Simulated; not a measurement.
How far is PAW off for InAgS2?

```
In Ag S
1.0
     1.91101    1.10332    6.46637
    -1.91101    1.10332    6.46637
     0.00000   -2.20665    6.46637
In Ag S
1 1 2
Cartesian
  0.0000 0.0000 0.0000
  0.0000 0.0000 9.6996
  0.0000 0.0000 4.9552
  0.0000 0.0000 14.4439
```

Atom numbers follow the list: In1, Ag2, S3, S4.

Structure from Materials Project entry mp-20162 (possibly hypothetical), not relaxed further.

No spin–orbit coupling, which matters for the heavy atoms here.

Methods: DFT, r2SCAN, PAW with the program's default frozen-core files, scalar-relativistic; DFT, r2SCAN, all-electron LAPW, scalar-relativistic.

For PAW: a Γ-centred 11×11×11 k mesh, Fermi–Dirac smearing of 0.03 eV, cutoff 500 eV, no spin polarisation; the PAW files were made with PBE, and the program remakes their frozen cores for this functional. LAPW targets a basis error of 1 meV/atom. The runs share mesh, smearing and spin set-up. Plane-wave (PAW) pressures include the program's estimate of the Pulay term.

Stress and pressure are positive in compression.

Levels count from the top of the valence band.

PAW results:

```csv
quantity,PAW
pressure (GPa),-2.09
stress xx (GPa),-2.11
stress zz (GPa),-2.05
"force on S3, z (eV/Å)",0.152
band gap (eV),0.379
highest filled level at L (eV),-1.365
lowest empty level at L (eV),1.656
highest filled level at S0 (eV),-1.051
lowest empty level at S0 (eV),2.500
highest filled level at H0 (eV),-1.068
lowest empty level at H0 (eV),2.511
```

Q: What does LAPW (all electrons) give for the same quantities?

A: 
| quantity | LAPW |
| --- | --- |
| pressure (GPa) | -2.08 |
| stress xx (GPa) | -2.10 |
| stress zz (GPa) | -2.04 |
| force on S3, z (eV/Å) | 0.153 |
| band gap (eV) | 0.384 |
| highest filled level at L (eV) | -1.363 |
| lowest empty level at L (eV) | 1.660 |
| highest filled level at S0 (eV) | -1.050 |
| lowest empty level at S0 (eV) | 2.504 |
| highest filled level at H0 (eV) | -1.067 |
| lowest empty level at H0 (eV) | 2.515 |

Cost: of two timed runs behind this (inputs of 4 atoms), the shorter took 70 s of wall time and the longer 2.4 min, on one thread (processor not recorded). The program was a development build.
